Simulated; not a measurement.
Task: a Berry-phase polarisation of SnPbO₃, space group Pm-3m, with the DFT code, driven from Python. Give the script and its output. Settings (first run): LDA, PAW, cutoff 510 eV, 5×5×5 k-points, fixed occupations.

```xyz
5
Lattice="4.1277 0.0000 0.0000 0.0000 4.1277 0.0000 0.0000 0.0000 4.1277" Properties=species:S:1:pos:R:3 pbc="T T T"
Sn    2.0638    2.0638    2.0638
Pb    0.0000    0.0000    0.0000
O     2.0638    2.0638    0.0000
O     2.0638    0.0000    2.0638
O     0.0000    2.0638    2.0638
```

The script, `berry_snpbo3.py`:
```python
import dft as az
from ase import Atoms
import numpy as np

atoms = Atoms(
    ['Sn', 'Pb', 'O', 'O', 'O'],
    scaled_positions=[
        [0.5, 0.5, 0.5],
        [0.0, 0.0, 0.0],
        [0.5, 0.5, 0.0],
        [0.5, 0.0, 0.5],
        [0.0, 0.5, 0.5],
    ],
    cell=[
        [4.127671, 0.0, 0.0],
        [0.0, 4.127671, 0.0],
        [0.0, 0.0, 4.127671],
    ],
    pbc=True,
)
snpbo3 = az.Crystal.from_ase(atoms)

def polarisation(structure):
    return (
        structure.calculation()
        .functional('LDA')
        .basis(510)
        .kpoints(5, 5, 5, center='gamma')
        .scf(tolerance=1e-08)
        .occupations('fixed')
        .polarization()
        .run()
        .polarization()
    )


vectors = np.array(snpbo3.lattice.vectors)
shifted = snpbo3.move(2, to=np.array(snpbo3.sites[2].position) + 0.01 * np.linalg.inv(vectors)[2])
before, after = polarisation(snpbo3), polarisation(shifted)
for label, p in (('as typed', before), ('shifted', after)):
    print(label, 'reduced polarisation:', [round(axis.reduced, 4) for axis in p.axes], 'modulo', p.modulus)
change = np.array([b.reduced - a.reduced for a, b in zip(before.axes, after.axes)])
change -= before.modulus * np.round(change / before.modulus)
dipole = change @ vectors
print('dipole change (e A):', np.round(dipole, 4) + 0.0)
print('column of the Born charge of', snpbo3.sites[2].symbol, 'for a shift along z:', np.round(dipole / 0.01, 2) + 0.0)
```

`python berry_snpbo3.py` gives:
```text
as typed reduced polarisation: [14.0, 14.0, 12.0] modulo 2
shifted reduced polarisation: [14.0, 12.0, 13.9918] modulo 2
dipole change (e A): [ 0.      0.     -0.0339]
column of the Born charge of O for a shift along z: [ 0.    0.   -3.39]
```

Spin-orbit coupling, which matters for elements this heavy, is left out. The structure comes from a database of computed cells and needn't be a stable or known phase. Polarisation is defined up to a quantum, so only the change along a continuous path has meaning. Run time: 18 s on 1 thread of Arm Neoverse V2, on a shared host, peak memory 0.47 GiB.

(Lines on the test bed's own set-up are left out of the output.)
